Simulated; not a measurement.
# PbS (Pm-3m): further runs

One crystal, PbS, is run at these levels: r2SCAN, LDA; tasks: band structure, single point, equation of state.

All numbers are computed with an electronic-structure code; they aren't measurements. Logs are shortened: lines on timing, memory, paths and dates and some standing lists are left out, and cuts for length are marked.

## 1. Starting point

Symmetry: Pm-3m, No. 221, cubic system. The conventional cell has a = 3.654 Å, b = 3.654 Å, c = 3.654 Å, α = 90.00°, β = 90.00°, γ = 90.00°. Pb (site symmetry m-3m) is surrounded by 8 S at 3.16 Å. Around S (site symmetry m-3m) lie 8 Pb at 3.16 Å.

Measurements of this composition are mostly on another form, of space group No. 225.

## 2. Band structure, r2SCAN

The input, input.yaml:

```yaml
crystal:
  lattice:
    - [3.653659, 0.0, 0.0]
    - [0.0, 3.653659, 0.0]
    - [0.0, 0.0, 3.653659]
  atoms:
    - { symbol: Pb, position: [0.0, 0.0, 0.0] }
    - { symbol: S, position: [0.5, 0.5, 0.5] }
hamiltonian:
  xc: r2scan
  pseudopotentials: { kind: paw }
kpoints:
  mp_grid: { grid: [7, 7, 7] }
  band_path:
    path:
      - [[0.0, 0.0, 0.0], [0.0, 0.5, 0.0], [0.5, 0.5, 0.0], [0.0, 0.0, 0.0], [0.5, 0.5, 0.5], [0.0, 0.5, 0.0]]
      - [[0.5, 0.5, 0.0], [0.5, 0.5, 0.5]]
    npoints: 14
scf:
  occupations: { method: fermi_dirac, width: 0.05 }
  n_extra_bands: 6
output:
  forces: true
  stress: true
  eigenvalues: true
  fatbands: false
```

Potentials or basis: built-in PAW.

On the command line:

```console
$ dft run input.yaml --threads 2 --pin off --max-ram 5632MiB --backend cpu --events-out ev --progress --plain --runs-dir out
```

Standard output:

```text
Warning: RAYON_NUM_THREADS=2 ignored (pool sized by the plan → 2); use --threads N
scf.n_extra_bands = 6 over 10 filled bands (N_el = 20.0): the run solves 16 bands
Engine: dft, x86_64-unknown-linux-gnu
Pseudopotentials: kind: paw
Pseudopotential: Pb, paw, valence charge 14, recommended cutoff 500 eV (meta_gga), Pb.paw
Pseudopotential: S, paw, valence charge 6, recommended cutoff 500 eV (meta_gga), S.paw
Functional definition: r2SCAN
  parameter k0 = 0.174
  parameter k1 = 0.065
  parameter a1 = 4.9479
  exchange = r2scan_x(k0 = k0, k1 = k1, a1 = a1)
  correlation = r2scan_c
Crystal: 2 atoms, lattice volume = 48.774 Å³
Basis set: ecut = 500 eV, 1237 PW (Γ), exchange–correlation on 108×108×108 points (64 copies of the dense FFT grid, shifted against one another)
Bands: 16, of which v1, the nominal top of the filled ones, is band 10 counted from 1 (9 counted from 0)
Symmetry: 48 space group operations
Space group: Pm-3m (ITA 221), of the structure as read, at distance tolerance 3.7e-5 Å
k-points: 20 of 343
Non-local potential: Pb, projectors of the file, l = 0: 2, l = 1: 2, l = 2: 2, l = 3: 2
Non-local potential: S, projectors of the file, l = 0: 2, l = 1: 2, l = 2: 2
PAW form: soft (Blöchl's): semilocal exchange-correlation on the pseudo side does not see the compensation charge
PAW frozen core: Pb, regenerated for the run's functional (the file was generated under x = pbe(κ = 0.804, μ = 0.2195149727645171), c = pbe(β = 0.06672455060314922))
PAW frozen core: S, regenerated for the run's functional (the file was generated under x = pbe(κ = 0.804, μ = 0.2195149727645171), c = pbe(β = 0.06672455060314922))
PAW one-centre angular grid: Pb, 590 points (default); XC on 160 Gauss nodes
PAW one-centre angular grid: S, 302 points (default); XC on 160 Gauss nodes
Initial density: superposition of atomic densities (neutral atoms: chi_scale 0, normalization atom), corrected by the library's trained network
Initial wavefunctions: pseudopotential atomic-orbital guess
Functional: x = r2scan, c = r2scan; τ floored in thin density (d = 2e-4 eV/Å³)
SCF iter   1: F=—  HF=-12827.465236 eV  |F-HF|=—  |Δ(HF+E_count)|=         —  Δρ=7.15e-3  dr2=3.12e-2  dr2_τ=4.40e-3  ethr=1.77e-3  ⟨swp⟩=7.3  Hψ=1901  notcnv=0
preconditioner: auto → none  [insulator: Δε(μ)=0.409 eV  Ē_g=18.424 eV  σ=0.050 eV  W_gap=0.96  n_scr=6 (ndim 8)  ℏωp=23.8 eV  f_vac=0.000  D(μ)=0.09/eV (n_scr^D=0)  ε∞_Penn≈2.7]
SCF iter   2: F=—  HF=-12827.470320 eV  |F-HF|=—  |Δ(HF+E_count)|=   5.08e-3  Δρ=2.62e-3  dr2=2.60e-3  dr2_τ=4.19e-4  ethr=1.56e-4  ⟨swp⟩=3.0  Hψ=768  notcnv=0  defer=31
SCF iter   3: F=—  HF=-12827.470254 eV  |F-HF|=—  |Δ(HF+E_count)|=   6.60e-5  Δρ=1.16e-3  dr2=8.06e-4  dr2_τ=4.19e-5  ethr=1.30e-5  ⟨swp⟩=3.0  Hψ=492  notcnv=0  defer=31
SCF iter   4: F=—  HF=-12827.470203 eV  |F-HF|=—  |Δ(HF+E_count)|=   5.10e-5  Δρ=3.60e-4  dr2=4.45e-5  dr2_τ=2.23e-6  ethr=4.03e-6  ⟨swp⟩=2.4  Hψ=358  notcnv=0  defer=31
SCF iter   5: F=—  HF=-12827.470207 eV  |F-HF|=—  |Δ(HF+E_count)|=   4.61e-6  Δρ=5.10e-5  dr2=6.96e-7  dr2_τ=1.58e-8  ethr=2.22e-7  ⟨swp⟩=2.4  Hψ=378  notcnv=0  defer=31
SCF iter   6: F=-12827.470208 eV  HF=-12827.470208 eV  |F-HF|=1.96e-9  |Δ(HF+E_count)|=   4.95e-7  Δρ=5.27e-6  dr2=9.16e-9  dr2_τ=1.91e-9  ethr=5.00e-10  ⟨swp⟩=9.9  Hψ=1782  notcnv=0
SCF 1 converged in 6 iterations: F = -12827.470208 eV  dr2 = 9.16e-9
NSCF: frozen V_eff on 86 k-points
SCF converged after 6 iterations
Free energy (F): -12827.470208 eV
Harris-Foulkes:  -12827.470208 eV  (|F-HF|=1.96e-9)
Internal energy: -12827.468111 eV  (E = F + TS)
E sigma→0 (E₀):  -12827.469159 eV
Entropy (-TS):   -0.002097 eV (-1.049 meV/atom)
Fermi energy:    8.826085 eV
--- Per-component energies (eV) ---
  E_band       = -51.444625
  E_kinetic    = 391.916896
  E_local      = -1137.734864  (includes V_loc(G=0)·N_el)
  E_nonlocal   = 379.048224
  E_hartree    = 441.599317
  E_xc         = -300.482700
  E_vxc        = -239.544162  (∫ρ·V_xc dr)
  E_paw        = -11040.044644  (= ΣΔE_a)
  E_vpaw       = -343.063778  (= ΣTr[D̂ρ^β])
  E_aug_tail   = 0.000020  (compensation charges beyond the density's cutoff)
  E_vtau       = 14.733109  (kinetic-family band-sum trace: ∫τ·v_τ [+ j·A + Jᵃ·Aᵃ] dr)
  E_ewald      = -1562.626095
  E_core_change = 0.855736  (= ΣΔE_core)
  E_smearing   = -0.002097  (= −TS)
  E_closure    = -0.000000  (closes the sum)
  Σ components = -12827.470208   (vs F -12827.470208, Δ=0.00e0)
--- Forces (eV/Å), atoms counted from 1 ---
  atom   1  Pb    -0.00000000     0.00000000     0.00000000
  atom   2  S      0.00000000    -0.00000000     0.00000000
  max |Σ_I F_I| component: 5.59e-31 eV/Å
--- Stress (GPa, compression-positive) ---
       -0.747784      -0.000000       0.000000
        0.000000      -0.747784       0.000000
        0.000000      -0.000000      -0.747784
  P = ⅓ Tr σ = -0.7478 GPa (-7.478 kbar)
--- Band table (eV; the first three rows and the last of 20) ---
  k-point 0: bands = ["-8.8441", "-8.8441", "-8.6293", "-8.6293", "-8.6293", "-4.8626", "1.9512", "7.1302", "7.1302", "7.1302", "14.7712", "14.7712", "15.7133", "15.7133", "15.7133", "21.9853"]
  k-point 1: bands = ["-8.8423", "-8.8148", "-8.6402", "-8.6402", "-8.6282", "-4.6871", "1.5658", "7.1442", "7.3016", "7.3016", "13.8618", "14.9258", "15.1893", "15.1893", "16.4559", "21.8699"]
  k-point 2: bands = ["-8.8383", "-8.7492", "-8.6647", "-8.6647", "-8.6257", "-4.2078", "0.6173", "7.4710", "7.7460", "7.7460", "11.8287", "14.0518", "14.0518", "15.3614", "18.8452", "20.2936"]
  k-point 19: bands = ["-8.7526", "-8.7465", "-8.7465", "-8.5977", "-8.5977", "-2.5798", "2.3450", "5.9331", "6.1832", "6.1832", "8.9726", "8.9726", "9.8424", "22.1919", "22.5769", "22.5769"]
```

It took 4.5 s on 2 threads of Intel Xeon at 2.70GHz, shared host; peak memory 0.41 GiB.

Results:

```yaml
Free_energy: -12827.4702 eV
Pressure: -0.7 GPa
Band_gap_along_the_path: none (metal or under the smearing width)
```

Levels at the corners of the path, in eV from the Fermi level:
```tsv
point	band 6	band 7	band 8	band 9	band 10	band 11	band 12	band 13	band 14	band 15
Γ	-13.69	-6.87	-1.70	-1.70	-1.70	5.95	5.95	6.89	6.89	6.89
X	-12.39	-9.27	-0.55	-0.55	-0.14	0.63	4.16	4.16	7.18	9.91
M	-11.60	-7.47	-4.56	-4.56	-0.35	4.51	4.51	6.18	7.78	9.91
Γ	-13.69	-6.87	-1.70	-1.70	-1.70	5.95	5.95	6.89	6.89	6.89
R	-11.36	-6.17	-2.50	-2.50	-2.50	-0.29	-0.29	-0.29	14.75	14.75
X	-12.39	-9.27	-0.55	-0.55	-0.14	0.63	4.16	4.16	7.18	9.91
M	-11.60	-7.47	-4.56	-4.56	-0.35	4.51	4.51	6.18	7.78	9.91
R	-11.36	-6.17	-2.50	-2.50	-2.50	-0.29	-0.29	-0.29	14.75	14.75
```

Caveat: spin-orbit coupling is left out, which moves the levels of the heavy elements; the PAW data sets come from PBE, with cores solved anew for the run's functional, which leaves a small shift of forces and pressure.

## 3. Single point, LDA, 22.92 Å³/atom (volume scaled by 0.94)

The input, input.yaml:

```yaml
crystal:
  lattice:
    - [3.5790736024, 0.0, 0.0]
    - [0.0, 3.5790736024, 0.0]
    - [0.0, 0.0, 3.5790736024]
  atoms:
    - { symbol: Pb, position: [0.0, 0.0, 0.0] }
    - { symbol: S, position: [0.5, 0.5, 0.5] }
hamiltonian:
  xc: lda
  pseudopotentials: { kind: paw }
kpoints:
  mp_grid: { grid: [7, 7, 7] }
scf:
  occupations: { method: fermi_dirac, width: 0.05 }
output:
  forces: true
  stress: true
  eigenvalues: true
```

Potentials or basis: built-in PAW.

On the command line:

```console
$ dft run input.yaml --threads 2 --pin off --max-ram 5632MiB --backend cpu --events-out ev --progress --plain --runs-dir out
```

Wall time 1.1 s (2 threads of Intel Xeon at 2.70GHz, shared host); peak memory 0.31 GiB.

It converged, with:

```yaml
Free_energy: -12472.5216 eV
Pressure: -2.2 GPa
Band_gap_on_the_k_mesh: none (metal or under the smearing width)
```

Caveat: the PAW data sets come from PBE, with cores solved anew for the run's functional, which leaves a small shift of forces and pressure.

## 4. Single point, LDA, 23.41 Å³/atom (volume scaled by 0.96)

Changes to input.yaml since step 3:

```diff
@@ -2,5 +2,5 @@
   lattice:
-    - [3.5790736024, 0.0, 0.0]
-    - [0.0, 3.5790736024, 0.0]
-    - [0.0, 0.0, 3.5790736024]
+    - [3.6042791765, 0.0, 0.0]
+    - [0.0, 3.6042791765, 0.0]
+    - [0.0, 0.0, 3.6042791765]
   atoms:
```

On the command line:

```console
$ dft run input.yaml --threads 2 --pin off --max-ram 5632MiB --backend cpu --events-out ev --progress --plain --runs-dir out
```

Wall time 1.2 s (2 threads of Intel Xeon at 2.70GHz, shared host); peak memory 0.31 GiB.

The run converged. Its results:

```
Free energy            : -12472.5042 eV
Pressure               : -3.4 GPa
Band gap on the k mesh : none (metal or under the smearing width)
```

Caveat: the PAW data sets come from PBE, with cores solved anew for the run's functional, which leaves a small shift of forces and pressure.

## 5. Single point, LDA, 23.90 Å³/atom (volume scaled by 0.98)

Changes to input.yaml since step 4:

```diff
@@ -2,5 +2,5 @@
   lattice:
-    - [3.6042791765, 0.0, 0.0]
-    - [0.0, 3.6042791765, 0.0]
-    - [0.0, 0.0, 3.6042791765]
+    - [3.6291370598, 0.0, 0.0]
+    - [0.0, 3.6291370598, 0.0]
+    - [0.0, 0.0, 3.6291370598]
   atoms:
```

On the command line:

```console
$ dft run input.yaml --threads 2 --pin off --max-ram 5632MiB --backend cpu --events-out ev --progress --plain --runs-dir out
```

Wall time 1 s (2 threads of Intel Xeon at 2.70GHz, shared host); peak memory 0.32 GiB.

The run converged. Its results:

| Property | Result |
| --- | --- |
| Free energy | -12472.4803 eV |
| Pressure | -4.4 GPa |
| Band gap on the k mesh | none (metal or under the smearing width) |

Caveat: the PAW data sets come from PBE, with cores solved anew for the run's functional, which leaves a small shift of forces and pressure.

## 6. Single point, LDA, 24.39 Å³/atom

Changes to input.yaml since step 5:

```diff
@@ -2,5 +2,5 @@
   lattice:
-    - [3.6291370598, 0.0, 0.0]
-    - [0.0, 3.6291370598, 0.0]
-    - [0.0, 0.0, 3.6291370598]
+    - [3.653659, 0.0, 0.0]
+    - [0.0, 3.653659, 0.0]
+    - [0.0, 0.0, 3.653659]
   atoms:
@@ -19 +19,5 @@
   eigenvalues: true
+  write_density: true
+  write_potential: true
+  elf: true
+  volumetric_format: npy
```

Potentials or basis: built-in PAW.

On the command line:

```console
$ dft run input.yaml --threads 2 --pin off --max-ram 5632MiB --backend cpu --events-out ev --progress --plain --runs-dir out
```

It took 1.3 s on 2 threads of Intel Xeon at 2.70GHz, shared host; peak memory 0.32 GiB.

The run converged. Its results:

```yaml
Free_energy: -12472.4506 eV
Pressure: -5.3 GPa
Band_gap_on_the_k_mesh: none (metal or under the smearing width)
```

Caveat: the PAW data sets come from PBE, with cores solved anew for the run's functional, which leaves a small shift of forces and pressure.

## 7. Single point, LDA, 24.87 Å³/atom (volume scaled by 1.02)

Changes to input.yaml since step 6:

```diff
@@ -2,5 +2,5 @@
   lattice:
-    - [3.653659, 0.0, 0.0]
-    - [0.0, 3.653659, 0.0]
-    - [0.0, 0.0, 3.653659]
+    - [3.6778561224, 0.0, 0.0]
+    - [0.0, 3.6778561224, 0.0]
+    - [0.0, 0.0, 3.6778561224]
   atoms:
@@ -19,5 +19 @@
   eigenvalues: true
-  write_density: true
-  write_potential: true
-  elf: true
-  volumetric_format: npy
```

On the command line:

```console
$ dft run input.yaml --threads 2 --pin off --max-ram 5632MiB --backend cpu --events-out ev --progress --plain --runs-dir out
```

It took 1.1 s on 2 threads of Intel Xeon at 2.70GHz, shared host; peak memory 0.31 GiB.

Results (log left out):

* Free energy: -12472.4159 eV
* Pressure: -6.1 GPa

Caveat: the PAW data sets come from PBE, with cores solved anew for the run's functional, which leaves a small shift of forces and pressure.

## 8. Single point, LDA, 25.36 Å³/atom (volume scaled by 1.04)

Changes to input.yaml since step 7:

```diff
@@ -2,5 +2,5 @@
   lattice:
-    - [3.6778561224, 0.0, 0.0]
-    - [0.0, 3.6778561224, 0.0]
-    - [0.0, 0.0, 3.6778561224]
+    - [3.7017389742, 0.0, 0.0]
+    - [0.0, 3.7017389742, 0.0]
+    - [0.0, 0.0, 3.7017389742]
   atoms:
```

On the command line:

```console
$ dft run input.yaml --threads 2 --pin off --max-ram 5632MiB --backend cpu --events-out ev --progress --plain --runs-dir out
```

Wall time 1 s (2 threads of Intel Xeon at 2.70GHz, shared host); peak memory 0.32 GiB.

The run converged. Its results:

* Free energy: -12472.3767 eV
* Pressure: -6.8 GPa

Caveat: the PAW data sets come from PBE, with cores solved anew for the run's functional, which leaves a small shift of forces and pressure.

## 9. Single point, LDA, 25.85 Å³/atom (volume scaled by 1.06)

Changes to input.yaml since step 8:

```diff
@@ -2,5 +2,5 @@
   lattice:
-    - [3.7017389742, 0.0, 0.0]
-    - [0.0, 3.7017389742, 0.0]
-    - [0.0, 0.0, 3.7017389742]
+    - [3.7253175652, 0.0, 0.0]
+    - [0.0, 3.7253175652, 0.0]
+    - [0.0, 0.0, 3.7253175652]
   atoms:
```

Potentials or basis: built-in PAW.

On the command line:

```console
$ dft run input.yaml --threads 2 --pin off --max-ram 5632MiB --backend cpu --events-out ev --progress --plain --runs-dir out
```

It took 0.91 s on 2 threads of Intel Xeon at 2.70GHz, shared host; peak memory 0.32 GiB.

Results (log left out):

| Quantity | Value |
| --- | --- |
| Free energy | -12472.3333 eV |
| Pressure | -7.5 GPa |

Caveat: the PAW data sets come from PBE, with cores solved anew for the run's functional, which leaves a small shift of forces and pressure.

## 10. Equation of state, LDA

Potentials or basis: built-in PAW.

No new run: the results of the series are fitted here.

Results:

* Equilibrium volume: 22.08 Å³/atom (rough: see the caveat)
* Bulk modulus: 66 GPa (rough)

Energy against volume, from the lowest point:
| volume (Å³/atom) | energy (meV/atom) |
| --- | --- |
| 22.924 | 0.00 |
| 23.411 | 8.68 |
| 23.899 | 20.67 |
| 24.387 | 35.50 |
| 24.874 | 52.85 |
| 25.362 | 72.47 |
| 25.850 | 94.17 |

Caveat: the minimum lies near or beyond the end of the volumes run. Spin-orbit coupling is left out, which matters for the levels of Pb.
